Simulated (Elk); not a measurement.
## Which element?

Cell vectors (Å):

```
3.5965 0.0000 0.0000
0.0000 3.5965 0.0000
0.0000 0.0000 3.5965
```

```json
{"atom": "X", "a": "0.0000", "b": "0.0000", "c": "0.0000"}
{"atom": "Sc", "a": "0.5000", "b": "0.5000", "c": "0.5000"}
```

The calculation used PBEsol, all-electron APW+lo in Elk 11.2.3 with local patches, scalar-relativistic. k mesh 8×8×8, Fermi-Dirac smearing of 0.054 eV, RKmax 7.5, momentum cutoff 8 bohr⁻¹.

Directional Compton profiles J(p) of the electrons in bands (cores left out) of a crystal in the impulse approximation, Kohn-Sham momentum density, no correlation correction, a cell; Cartesian axes as in the cell vectors.

| Item | Value |
| --- | --- |
| Directions | 100, 110, 111 |

| momentum (bohr⁻¹) | profile first (bohr) |
| --- | --- |
| 0 | 8.567 |
| 0.25 | 8.097 |
| 0.5 | 6.61 |
| 0.75 | 4.637 |
| 1 | 3.608 |
| 1.25 | 2.951 |
| 1.5 | 2.304 |
| 1.75 | 1.755 |
| 2 | 1.364 |
| 2.25 | 1.058 |
| 2.5 | 0.795 |
| 2.75 | 0.605 |
| 3 | 0.492 |
| 3.25 | 0.394 |
| 3.5 | 0.309 |
| 3.75 | 0.25 |
| 4 | 0.213 |

All X atoms are one element. Which one was computed?

Mg; the crystal is MgSc (Pm-3m, a database entry that needn't be its stable phase).

Keep in mind: this read-out of Elk was held against a second program or published values on a few crystals only; momentum cutoff trims the tails of tight shells; anisotropy of a metal carries mesh noise.

Run time: the Elk run behind this (2 atoms in its input, one SCF iteration) needed 47 s on one thread of Arm Neoverse V2. The command was `OMP_NUM_THREADS=1 elk`. The host was shared with other jobs.
